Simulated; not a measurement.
# Point defect: H interstitial in HfS$_{3}$

These are results of DFT PBEsol, scalar-relativistic, plane waves, PAW, not measurements. (420 eV cutoff, 2×2×2 k-mesh, shifted by half a step, Gaussian smearing of 0.01 eV, collinear spin in charge 0 alone)

Host crystal, relaxed:

```
Hf S
1.0
     5.03894    0.00000    0.01776
     0.00000    3.56800    0.00000
    -1.15211    0.00000    9.00592
Hf S
2 6
Direct
  0.28388 0.75000 0.65263
  0.71612 0.25000 0.34737
  0.88567 0.75000 0.17656
  0.11433 0.25000 0.82344
  0.23816 0.25000 0.44667
  0.76184 0.75000 0.55333
  0.52946 0.25000 0.82375
  0.47054 0.75000 0.17625
```

Supercell of 32 atoms, rows in host cell vectors: 1 -2 0; 1 2 0; 0 0 1. Atoms relax at the host's cell from a start displaced at random by 0.06 Å near the defect, so other minima may exist. The cell is small, so energies carry finite-size errors of tenths of an eV. The host's Kohn–Sham gap is 0.89 eV. Atoms are taken from and returned to the elements' standard states. Charged cells are corrected for image charges with the computed static dielectric tensor (mean 10.9) and aligned with the host's potential at far atoms (alignment terms reach 0.22 eV). No band-filling term is added, and the Fermi level counts from the host's valence band top.

Spin-orbit coupling is left out, which matters for the bands and energies of heavy elements. Starting moments were lost in some runs.

Defect: H interstitial set at (0.167, 0.250, 0.100) of the host cell. In charges +1, 0, -1 some atom moved by up to 1.3 Å, so the relaxed defect can differ in kind from the start. Before relaxation its nearest neighbours are 2 S at 2.40 Å, 2 S at 2.43 Å, 1 S at 2.49 Å.

| charge | E_f at the valence band top (eV) | over the neutral state (eV) | moment (μB) | largest move (Å) | atoms near the site |
| --- | --- | --- | --- | --- | --- |
| +1 | 0.33 | 0.20 | 0.00 | 1.30 | 1 S at 1.37 Å, 1 S at 2.68 Å |
| 0 | 0.13 | 0.00 | 0.00 | 1.31 | 1 S at 1.37 Å, 1 S at 2.67 Å |
| -1 | 0.87 | 0.74 | 0.00 | 1.30 | 1 S at 1.37 Å, 1 S at 2.69 Å, 1 S at 2.97 Å, 1 S at 2.98 Å |

Among the charges computed the stable one is 0 at the valence band top, changing to -1 at 0.74 eV. In charge +1, 0, -1 the cell has partly filled bands: a level of the defect may be part filled, the carrier may sit in the host's bands, or levels may cross between the k points, so transitions that involve it are doubtful. Other sites of the defect weren't tried.

Timing: 7 of the runs behind this (inputs of 2 to 33 atoms) needed 3.8 s to 8.5 min of wall time each (median 17 s), on 1 to 8 threads of Intel Xeon Platinum 8259CL (Skylake/Cascade Lake), where recorded. For example: PBEsol single point (32 atoms), 6.9 s on 4 threads; PBEsol relaxation (3 runs, 33 atoms), 88 s to 8.5 min each on 4 threads. Launch command of the longest: `dft run input.yaml --threads 4 --pin off --max-ram 10240MiB --backend cpu --events-out ev --progress --plain --runs-dir out`. This isn't a like-for-like benchmark. Some machines were shared with other jobs. The program was a development build.
